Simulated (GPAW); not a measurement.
# ScTe (P6_3/mmc) in GPAW: settings compared

The runs below take ScTe through single point, with PBEsol, LDA.

Everything below comes from runs of GPAW 26.7.0. Logs are shortened: lines on timing, memory, paths and dates and some standing lists are left out, and cuts for length are marked. The log counts tension as positive stress, the text compression.

## 1. The crystal as given

It takes space group P6_3/mmc (No. 194, hexagonal). Conventional cell: a = 4.122 Å, b = 4.122 Å, c = 6.735 Å, α = 90.00°, β = 90.00°, γ = 120.00°. Te (site symmetry -6m2) is surrounded by 6 Sc at 2.92 Å. Sc (site symmetry -3m) has 6 Te at 2.92 Å as nearest neighbours.

## 2. Single point, PBEsol

run.py reads:

```python
from ase.dft.bandgap import bandgap
from ase.io import read, write
from ase.units import GPa
from gpaw import GPAW, PW, setup_paths

setup_paths.insert(0, '.')

atoms = read('ScTe.xyz')

calc = GPAW(mode=PW(600),
            xc='PBEsol',
            kpts={'size': (8, 8, 4), 'gamma': True},
            occupations={'name': 'methfessel-paxton', 'order': 0, 'width': 0.1},
            nbands=33,
            convergence={'density': 1e-05, 'energy': 1e-05},
            maxiter=150,
            txt='gpaw.txt')
atoms.calc = calc
energy = atoms.get_potential_energy()
forces = atoms.get_forces()
stress = atoms.get_stress()
calc.write('gs.gpw')
write('result.traj', atoms)
print(f'Energy: {energy:.6f} eV')
print('Forces (eV/A):')
print(forces.round(4))
print('Stress (GPa):', (stress / GPa).round(3))
print('Fermi level:', round(calc.get_fermi_level(), 4), 'eV')
print(f'Gap: {bandgap(calc)[0]:.4f} eV, direct: {bandgap(calc, direct=True)[0]:.4f} eV')
```

ScTe.xyz reads:

```xyz
4
Lattice="4.1220000000 0.0000000000 0.0000000000 -2.0610000000 3.5697567144 0.0000000000 0.0000000000 0.0000000000 6.7350000000" Properties=species:S:1:pos:R:3 pbc="T T T"
Te     2.0610000002      1.1899189047      5.0512500000
Te    -0.0000000002      2.3798378097      1.6837500000
Sc     0.0000000000      0.0000000000      3.3675000000
Sc     0.0000000000      0.0000000000      0.0000000000
```

Potentials or basis: PAW data sets generated in the run's folder for this functional, pw.

On the command line:

```bash
gpaw-setup -f PBEsol Sc Te
OMP_NUM_THREADS=1 python run.py
```

gpaw.txt:

```text
__  _  _
 | _ |_)|_||  |
 |__||  | ||/\| - 26.7.0

Input parameters:
  mode=PW(ecut=600.0),
  convergence={'density': 1e-05, 'energy': 1e-05},
  kpts=MonkhorstPack(size=(8, 8, 4), gamma=True),
  maxiter=150,
  nbands=33,
  occupations=Occupations(name='methfessel-paxton', order=0, width=0.1),
  xc=XC(name='PBEsol')

Diagonalizing LCAO Hamiltonian
Converting LCAO to pw mode

             Te

       Sc
         Te

       Sc

Atoms  # Å, Bohr magnetons
|   | symbol |         x |        y |        z |    initial magnetic moments |
|---|--------|-----------|----------|----------|-----------------------------|
| 0 |     Te |  2.061000 | 1.189919 | 5.051250 | ( 0.0000,  0.0000,  0.0000) |
| 1 |     Te | -0.000000 | 2.379838 | 1.683750 | ( 0.0000,  0.0000,  0.0000) |
| 2 |     Sc |  0.000000 | 0.000000 | 3.367500 | ( 0.0000,  0.0000,  0.0000) |
| 3 |     Sc |  0.000000 | 0.000000 | 0.000000 | ( 0.0000,  0.0000,  0.0000) |

Unit cell  # Å
| periodic |         x |        y |        z |  lengths |     angles |
|----------|-----------|----------|----------|----------|------------|
|      yes |  4.122000 | 0.000000 | 0.000000 | 4.122000 |  90.000000 |
|      yes | -2.061000 | 3.569757 | 0.000000 | 4.122000 |  90.000000 |
|      yes |  0.000000 | 0.000000 | 6.735000 | 6.735000 | 120.000000 |

Number of symmetries: 12
Symmetry operations  # r_c * U_cc + t_c -> r_c
|    | kind |            matrix            |
|----|------|------------------------------|
|  0 |  σ   |  1, 1, 0,  0,-1, 0,  0, 0, 1 |
|  1 |  S6  |  1, 1, 0, -1, 0, 0,  0, 0,-1 |
|  2 |  E   |  1, 0, 0,  0, 1, 0,  0, 0, 1 |
|  3 |  C2  |  1, 0, 0, -1,-1, 0,  0, 0,-1 |
|  4 |  C2  |  0, 1, 0,  1, 0, 0,  0, 0,-1 |
|  5 |  C3  |  0, 1, 0, -1,-1, 0,  0, 0, 1 |
|  6 |  S6  |  0,-1, 0,  1, 1, 0,  0, 0,-1 |
|  7 |  σ   |  0,-1, 0, -1, 0, 0,  0, 0, 1 |
|  8 |  σ   | -1, 0, 0,  1, 1, 0,  0, 0, 1 |
|  9 |  i   | -1, 0, 0,  0,-1, 0,  0, 0,-1 |
| 10 |  C3  | -1,-1, 0,  1, 0, 0,  0, 0, 1 |
| 11 |  C2  | -1,-1, 0,  0, 1, 0,  0, 0,-1 |

BZ-sampling:
  Number of BZ points: 256
  Number of IBZ points: 35

  Monkhorst-Pack size: [8, 8, 4]
  Monkhorst-Pack shift: [0.0625, 0.0625, 0.125]

K-points  # in reciprocal-cell coordinates
|     |                                coordinates |     weight |
|-----|--------------------------------------------|------------|
|   0 | (  0.00000000,   0.00000000,   0.00000000) | 0.00390625 |
|   1 | (  0.00000000,   0.00000000,   0.25000000) | 0.00781250 |
|   2 | (  0.00000000,   0.00000000,   0.50000000) | 0.00390625 |
|   3 | (  0.12500000,   0.00000000,  -0.25000000) | 0.02343750 |
|   4 | (  0.12500000,   0.00000000,   0.00000000) | 0.02343750 |
|   5 | (  0.12500000,   0.00000000,   0.25000000) | 0.02343750 |
|   6 | (  0.12500000,   0.00000000,   0.50000000) | 0.02343750 |
|   7 | (  0.25000000,  -0.12500000,   0.00000000) | 0.02343750 |
|   8 | (  0.25000000,  -0.12500000,   0.25000000) | 0.04687500 |
|   9 | (  0.25000000,  -0.12500000,   0.50000000) | 0.02343750 |
| ... |                                            |            |
|  34 | (  0.50000000,   0.50000000,   0.50000000) | 0.01171875 |

Plane wave coefficients: 3357
Cutoff: 600.0 eV

Spin-components: 1 (collinear spins)
Bands:           33
Projectors:      22
Spin-degeneracy: 2
Datatype:        complex128

Parallelization:
  kpt:    1
  domain: 1
  band:   1

Density:
  Valence electrons: 34.0
  Components: 1
  Grid points: [24 24 40]
  Charge: 0.0  # |e|

Potential:
  Grid points: [24 24 40]

species:
  Te:
    name:    Tellurium
    Z:       52.0
    valence: 6
    core:    46
    charge:  0.0  # [|e|]
    compensation charges:
      type: gauss
      rc: 0.36  # [Å]
      lmax: 2
    cutoffs:
      filter: 2.09  # [Å]
      core: 3.17  # [Å]
    projectors
    | kind |    occ | energy [eV] | rcut [Å] |
    |------|--------|-------------|----------|
    |   5s |  2.000 |     -15.132 |    1.180 |
    |   5p |  4.000 |      -5.970 |    1.196 |
    |    s |        |      12.080 |    1.180 |
    |    p |        |      21.241 |    1.196 |
    |    d |        |       0.000 |    1.238 |

    Using partial waves for Te as LCAO basis

  Sc:
    name:    Scandium
    Z:       21.0
    valence: 11
    core:    10
    charge:  0.0  # [|e|]
    compensation charges:
      type: gauss
      rc: 0.39  # [Å]
      lmax: 2
    cutoffs:
      filter: 2.14  # [Å]
      core: 1.08  # [Å]
    projectors
    | kind |    occ | energy [eV] | rcut [Å] |
    |------|--------|-------------|----------|
    |   3s |  2.000 |     -54.868 |    1.228 |
    |   4s |  2.000 |      -4.188 |    1.228 |
    |   3p |  6.000 |     -33.549 |    1.281 |
    |   4p |  0.000 |      -1.451 |    1.281 |
    |   3d |  1.000 |      -3.246 |    1.196 |
    |    d |        |      23.966 |    1.196 |

    Using partial waves for Sc as LCAO basis

Reference energy: -410952.008411  # eV

eigensolver:
  PPCG
  Converge bands: occupied
  niter=2

density mixing:
  MSR1-Mixer
  Pratt-step length: 0.05
  Maximum mixing coefficient: 0.75
  Old densities: 10
  SVD Regularization: 0.005
  Good broyden scale: 1.0
  Trust region scale: 1.0
  Backstep threshold: 4.0
  History deletion threshold: 6.0
  Fourier metric: weight=20.0, sigma=0.015

occupation numbers:
  Methfessel-Paxton:
    width: 0.1000  # eV
    order: 0

poisson solver:
  ecut: 4800.0  # eV

xc functional:
  name: PBEsol with 2 nearest neighbor stencil

convergence criteria:
- Maximum integral of absolute [dens]ity change: 1e-05 electrons / valence electron
- Maximum [total energy] change in last 3 cyles: 1e-05 eV / valence electron
- Maximum integral of absolute [eigenst]ate change: 4e-08 eV^2 / valence electron
maximum number of iterations: 150

SCF iterations
|iter     | |      energy | eigst |  dens |
|---------|-|-------------|-------|-------|
|iter:   1| |  -22.232892 | +0.64 |       |
|iter:   2| |  -22.259925 | -1.27 | -1.33 |
|iter:   3| |  -22.215983 | -1.53 | -1.36 |
|iter:   4| |  -22.147687 | -1.87 | -1.68 |
|iter:   5| |  -22.143907 | -2.94 | -1.99 |
|iter:   6| |  -22.145121 | -3.60 | -2.36 |
|iter:   7| |  -22.145033 | -4.88 | -2.92 |
|iter:   8| |  -22.144992c| -5.56 | -3.11 |
|iter:   9| |  -22.144992c| -6.36 | -3.84 |
|iter:  10| |  -22.144992c| -7.72c| -4.69 |
|iter:  11| |  -22.144992c| -7.94c| -5.22c|

Converged in 11 steps
Energy contributions relative to reference atoms: (reference = -410952.008411)

Energy contributions:
  Kinetic:          25.760910
  Coulomb:         -23.491719
  Zero:              0.601925
  External:          0.000000
  Xc:              -25.011374
  Entropy:          -0.009467
  Spinorbit:         0.000000
  ----------------------------
  Free energy:     -22.149726
  Extrapolated:    -22.144992

dipole moment: (-11.025320, -19.096415, -18.014538)  # |e|*Ang

Fermi level: 8.151
Eigenvalues  # (at kpt = [0.000, 0.000, 0.000])
| band index |      eig [eV] | occ [0-2] |
|------------|---------------|-----------|
|          0 |       -41.911 |     2.000 |
|        ... |               |           |
|         11 |         4.561 |     2.000 |
|         12 |         4.561 |     2.000 |
|         13 |         6.570 |     2.000 |
|         14 |         6.601 |     2.000 |
|         15 |         6.601 |     2.000 |
|         16 |         7.114 |     2.000 |
[... 8 lines left out ...]
|         25 |        11.122 |     0.000 |
|         26 |        12.057 |     0.000 |
|        ... |               |           |
|         32 |        16.551 |     0.000 |

No gap
No difference between direct/indirect transitions

Forces  # eV/Ang
|        x |        y |        z |
|----------|----------|----------|
| -0.00000 |  0.00000 | -0.00002 |  # Te   0
|  0.00000 |  0.00000 |  0.00002 |  # Te   1
|  0.00000 | -0.00000 |  0.00000 |  # Sc   2
| -0.00000 |  0.00000 |  0.00000 |  # Sc   3

Stress tensor  # eV/Ang^3
|         x |         y |         z |
|-----------|-----------|-----------|
|  0.006478 | -0.000000 |  0.000000 |
| -0.000000 |  0.006478 |  0.000000 |
|  0.000000 |  0.000000 | -0.004387 |

# Writing to gs.gpw (mode='')
```

Wall time 83 s (1 thread of Arm Neoverse V1, shared host); peak memory 0.25 GiB.

What came out:

```
Free energy            : -22.1497 eV
Pressure               : -0.5 GPa
Band gap on the k mesh : none (metal or under the smearing width)
```

Spin-orbit coupling is left out, which matters for the levels of Te.

## 3. Single point, LDA

run.py, as its differences from that of step 2:

```diff
@@ -1,14 +1,21 @@
+from ase import Atoms
 from ase.dft.bandgap import bandgap
-from ase.io import read, write
+from ase.io import write
 from ase.units import GPa
-from gpaw import GPAW, PW, setup_paths
+from gpaw import GPAW, PW
 
-setup_paths.insert(0, '.')
-
-atoms = read('ScTe.xyz')
+atoms = Atoms(['Te', 'Te', 'Sc', 'Sc'],
+              cell=[[4.122, 0.0, 0.0],
+                    [-2.061, 3.5697567144, 0.0],
+                    [0.0, 0.0, 6.735]],
+              scaled_positions=[[0.6666666667, 0.3333333333, 0.75],
+                                [0.3333333333, 0.6666666667, 0.25],
+                                [0.0, 0.0, 0.5],
+                                [0.0, 0.0, 0.0]],
+              pbc=True)
 
 calc = GPAW(mode=PW(600),
-            xc='PBEsol',
+            xc='LDA',
             kpts={'size': (8, 8, 4), 'gamma': True},
-            occupations={'name': 'methfessel-paxton', 'order': 0, 'width': 0.1},
+            occupations={'name': 'methfessel-paxton', 'order': 0, 'width': 0.05},
             nbands=33,
```

Potentials or basis: the program's PAW data sets (release 1.2.1) made for this functional, pw.

On the command line:

```bash
OMP_NUM_THREADS=1 python run.py
```

gpaw.txt:

```text
__  _  _
 | _ |_)|_||  |
 |__||  | ||/\| - 26.7.0

Input parameters:
  mode=PW(ecut=600.0),
  convergence={'density': 1e-05, 'energy': 1e-05},
  kpts=MonkhorstPack(size=(8, 8, 4), gamma=True),
  maxiter=150,
  nbands=33,
  occupations=Occupations(name='methfessel-paxton', order=0, width=0.05),
  xc=XC(name='LDA')

Diagonalizing LCAO Hamiltonian
Converting LCAO to pw mode

             Te

       Sc
         Te

       Sc

Atoms  # Å, Bohr magnetons
|   | symbol |         x |        y |        z |    initial magnetic moments |
|---|--------|-----------|----------|----------|-----------------------------|
| 0 |     Te |  2.061000 | 1.189919 | 5.051250 | ( 0.0000,  0.0000,  0.0000) |
| 1 |     Te | -0.000000 | 2.379838 | 1.683750 | ( 0.0000,  0.0000,  0.0000) |
| 2 |     Sc |  0.000000 | 0.000000 | 3.367500 | ( 0.0000,  0.0000,  0.0000) |
| 3 |     Sc |  0.000000 | 0.000000 | 0.000000 | ( 0.0000,  0.0000,  0.0000) |

Unit cell  # Å
| periodic |         x |        y |        z |  lengths |     angles |
|----------|-----------|----------|----------|----------|------------|
|      yes |  4.122000 | 0.000000 | 0.000000 | 4.122000 |  90.000000 |
|      yes | -2.061000 | 3.569757 | 0.000000 | 4.122000 |  90.000000 |
|      yes |  0.000000 | 0.000000 | 6.735000 | 6.735000 | 120.000000 |

Number of symmetries: 12
Symmetry operations  # r_c * U_cc + t_c -> r_c
|    | kind |            matrix            |
|----|------|------------------------------|
|  0 |  σ   |  1, 1, 0,  0,-1, 0,  0, 0, 1 |
|  1 |  S6  |  1, 1, 0, -1, 0, 0,  0, 0,-1 |
|  2 |  E   |  1, 0, 0,  0, 1, 0,  0, 0, 1 |
|  3 |  C2  |  1, 0, 0, -1,-1, 0,  0, 0,-1 |
|  4 |  C2  |  0, 1, 0,  1, 0, 0,  0, 0,-1 |
|  5 |  C3  |  0, 1, 0, -1,-1, 0,  0, 0, 1 |
|  6 |  S6  |  0,-1, 0,  1, 1, 0,  0, 0,-1 |
|  7 |  σ   |  0,-1, 0, -1, 0, 0,  0, 0, 1 |
|  8 |  σ   | -1, 0, 0,  1, 1, 0,  0, 0, 1 |
|  9 |  i   | -1, 0, 0,  0,-1, 0,  0, 0,-1 |
| 10 |  C3  | -1,-1, 0,  1, 0, 0,  0, 0, 1 |
| 11 |  C2  | -1,-1, 0,  0, 1, 0,  0, 0,-1 |

BZ-sampling:
  Number of BZ points: 256
  Number of IBZ points: 35

  Monkhorst-Pack size: [8, 8, 4]
  Monkhorst-Pack shift: [0.0625, 0.0625, 0.125]

K-points  # in reciprocal-cell coordinates
|     |                                coordinates |     weight |
|-----|--------------------------------------------|------------|
|   0 | (  0.00000000,   0.00000000,   0.00000000) | 0.00390625 |
|   1 | (  0.00000000,   0.00000000,   0.25000000) | 0.00781250 |
|   2 | (  0.00000000,   0.00000000,   0.50000000) | 0.00390625 |
|   3 | (  0.12500000,   0.00000000,  -0.25000000) | 0.02343750 |
|   4 | (  0.12500000,   0.00000000,   0.00000000) | 0.02343750 |
|   5 | (  0.12500000,   0.00000000,   0.25000000) | 0.02343750 |
[... 73 lines left out ...]
    |   3p |  6.000 |     -33.568 |    1.281 |
    |   4p |  0.000 |      -1.520 |    1.281 |
    |   3d |  1.000 |      -3.425 |    1.196 |
    |    d |        |      23.786 |    1.196 |

    Using partial waves for Sc as LCAO basis

Reference energy: -410758.248711  # eV

eigensolver:
  PPCG
  Converge bands: occupied
  niter=2

density mixing:
  MSR1-Mixer
  Pratt-step length: 0.05
  Maximum mixing coefficient: 0.75
  Old densities: 10
  SVD Regularization: 0.005
  Good broyden scale: 1.0
  Trust region scale: 1.0
  Backstep threshold: 4.0
  History deletion threshold: 6.0
  Fourier metric: weight=20.0, sigma=0.015

occupation numbers:
  Methfessel-Paxton:
    width: 0.0500  # eV
    order: 0

poisson solver:
  ecut: 4800.0  # eV

xc functional:
  name: None

convergence criteria:
- Maximum integral of absolute [dens]ity change: 1e-05 electrons / valence electron
- Maximum [total energy] change in last 3 cyles: 1e-05 eV / valence electron
- Maximum integral of absolute [eigenst]ate change: 4e-08 eV^2 / valence electron
maximum number of iterations: 150

SCF iterations
|iter     | |      energy | eigst |  dens |
|---------|-|-------------|-------|-------|
|iter:   1| |  -23.369182 | +0.61 |       |
|iter:   2| |  -23.394648 | -1.17 | -1.32 |
|iter:   3| |  -23.339947 | -1.55 | -1.35 |
|iter:   4| |  -23.265637 | -1.83 | -1.67 |
|iter:   5| |  -23.259377 | -2.97 | -1.98 |
|iter:   6| |  -23.262782 | -3.77 | -2.36 |
|iter:   7| |  -23.259539 | -4.14 | -2.35 |
|iter:   8| |  -23.259538 | -5.09 | -3.05 |
|iter:   9| |  -23.259539c| -6.31 | -3.50 |
|iter:  10| |  -23.259539c| -7.40c| -4.48 |
|iter:  11| |  -23.259539c| -7.69c| -5.10c|

Converged in 11 steps
Energy contributions relative to reference atoms: (reference = -410758.248711)

Energy contributions:
  Kinetic:          25.369371
  Coulomb:         -23.155505
  Zero:              0.674008
  External:          0.000000
  Xc:              -26.146575
  Entropy:          -0.001674
  Spinorbit:         0.000000
  ----------------------------
  Free energy:     -23.260376
  Extrapolated:    -23.259539

dipole moment: (-11.054742, -19.147375, -18.062614)  # |e|*Ang

Fermi level: 7.977
Eigenvalues  # (at kpt = [0.000, 0.000, 0.000])
| band index |      eig [eV] | occ [0-2] |
|------------|---------------|-----------|
|          0 |       -41.786 |     2.000 |
|        ... |               |           |
|         11 |         4.388 |     2.000 |
|         12 |         4.388 |     2.000 |
|         13 |         6.401 |     2.000 |
|         14 |         6.433 |     2.000 |
|         15 |         6.433 |     2.000 |
|         16 |         6.945 |     2.000 |
[... 8 lines left out ...]
|         25 |        10.902 |     0.000 |
|         26 |        11.837 |     0.000 |
|        ... |               |           |
|         32 |        16.387 |     0.000 |

No gap
No difference between direct/indirect transitions

Forces  # eV/Ang
|        x |        y |        z |
|----------|----------|----------|
| -0.00000 |  0.00000 |  0.00001 |  # Te   0
|  0.00000 | -0.00000 | -0.00001 |  # Te   1
|  0.00000 |  0.00000 |  0.00000 |  # Sc   2
|  0.00000 |  0.00000 |  0.00000 |  # Sc   3

Stress tensor  # eV/Ang^3
|         x |         y |         z |
|-----------|-----------|-----------|
|  0.019554 | -0.000000 |  0.000000 |
| -0.000000 |  0.019554 | -0.000000 |
|  0.000000 | -0.000000 |  0.011009 |

# Writing to gs.gpw (mode='')
```

Run time: 80 s. Hardware: 1 thread of Arm Neoverse V1, shared host; peak memory 0.25 GiB.

What came out:

- Free energy: -23.2604 eV
- Pressure: -2.7 GPa
- Band gap on the k mesh: none (metal or under the smearing width)

The run has no spin-orbit coupling, so splittings on Te are missing.
